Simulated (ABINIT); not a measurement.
Crystal: LuAs.

```
Lu As
1.0
     0.00000    2.83819    2.83819
     2.83819    0.00000    2.83819
     2.83819    2.83819    0.00000
Lu As
1 1
Direct
  0.50000 0.50000 0.50000
  0.00000 0.00000 0.00000
```

The cell is a database's computed one.

Base run:

```yaml
Program: ABINIT 10.8.3 (patched build)
Functional: rPW86PBE
Potentials_or_basis: JTH PAW PBE v2.0
Cutoff: 626 eV
k_mesh: 8 × 8 × 8
Occupations: fermi-dirac, width 0.05 eV
Spin: no spin polarisation
```

Its results: band gap on the k mesh none (metal or under the smearing width); pressure 4.5 GPa.

Problem. After a change of settings the same cell gave: band gap on the k mesh none (metal or under the smearing width); pressure 0.5 GPa. Which change was it?
A. functional from rPW86PBE to PW91
B. functional from rPW86PBE to WC
C. functional from rPW86PBE to AM05
D. functional from rPW86PBE to LDA; potentials or basis from JTH PAW PBE v2.0 to JTH PAW LDA v2.0 sp; valence electrons from 40 to 30

Solution. A.

Caveats: the PAW data sets were made with another functional, which shifts forces and pressure a little; spin-orbit coupling is left out, which moves the levels of the heavy elements.

Runs at the PBE level aren't shown here.

Cost: 11 timed runs behind this (inputs of 2 atoms) took 32 s to 5.8 min of wall time each (median 4.6 min), on one thread of Arm Neoverse V1. Of these: LDA band structure (2 runs), 3 to 3.9 min each; rPW86PBE band structure, 3.8 min; WC band structure, 5.4 min; AM05 band structure, 5.8 min. The times give a sense of scale, and aren't a controlled comparison. The hosts were shared with other jobs.
